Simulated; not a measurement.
ScF3:

```
Sc F
1.0
     4.01245    0.00000    0.00000
     0.00000    4.01245    0.00000
     0.00000    0.00000    4.01245
Sc F
1 3
Direct
  0.00000 0.00000 0.00000
  0.00000 0.00000 0.50000
  0.00000 0.50000 0.00000
  0.50000 0.00000 0.00000
```

| Property | Result |
| --- | --- |
| Program | unnamed code |
| Task | relaxation of cell and atoms |
| Functional | PBE |
| Dispersion | D3(BJ) |
| Potentials or basis | built-in PAW |
| Cutoff | 420 eV (not typed: the program's choice for these potentials) |
| k mesh | 7 × 7 × 7 |
| Occupations | fermi-dirac, width 0.05 eV |
| Spin | no spin polarisation |

At the start: volume 16.15 Å³/atom.

Where does the relaxation end?

It ends after 6 steps and the volume is 16.58 Å³/atom (+2.7 %); space group Pm-3m (No. 221, to 0.05 Å).

Step by step:
```
step  energy change (eV)  largest force (eV/Å)  volume (Å³)
   1              0.0000                0.0000        64.60
   2             -0.0080                0.0000        65.74
   3             -0.0076                0.0000        66.20
   4             -0.0137                0.0000        66.20
   5             -0.0134                0.0000        66.34
   6             -0.0138                0.0000        66.34
```

Final structure:
```xyz
4
Lattice="4.0481 0.0000 0.0000 0.0000 4.0481 0.0000 0.0000 0.0000 4.0481" Properties=species:S:1:pos:R:3 pbc="T T T"
Sc    0.0000    0.0000    0.0000
F     0.0000    0.0000    2.0240
F     0.0000    2.0240    0.0000
F     2.0240    0.0000    0.0000
```

Caveat: the plane-wave basis is chosen anew once the cell has moved, so the energies of steps on either side of that aren't comparable; the pressure holds a Pulay correction of +0.5 GPa for the finite cutoff.

The PBE+D3(BJ) cell relaxation behind this (4 atoms in its input) took 3.8 s (wall time) on 2 threads of Arm Neoverse V2, with a peak memory of 0.33 GiB. The command was `dft run input.yaml --threads 2 --pin off --max-ram 5120MiB --backend cpu --events-out ev --progress --plain --runs-dir out`. The host was shared, and the program was a development build.
